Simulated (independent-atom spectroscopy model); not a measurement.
Simulated ion backscattering from a thin film (Rutherford cross sections with L'Ecuyer screening, mean atomic weights, no energy loss or resonances); ideal resolution, and atoms about as light as the ion give no peak. Conditions: 2 MeV ⁴He ions, scattering angle 170°.

Q: Every element of the compound shows at least one peak. Which elements are present, and in what ratio?

```
energy (keV)  relative intensity
         427                 4.4
        1105                 9.5
        1472               100.0
```

In this model the signal per atom, relative to the largest, is 0.0329 for the peak at 427, 0.285 for the peak at 1105, 1.00 for the peak at 1472.

A: AlCr₃B₄. Assignments: 427 B, 1105 Al, 1472 Cr. Intensity over signal per atom gives B 4.4/0.0329 ≈ 130, Al 9.5/0.285 ≈ 33, Cr 100.0/1.00 ≈ 100, in the ratio 4 : 1 : 3.
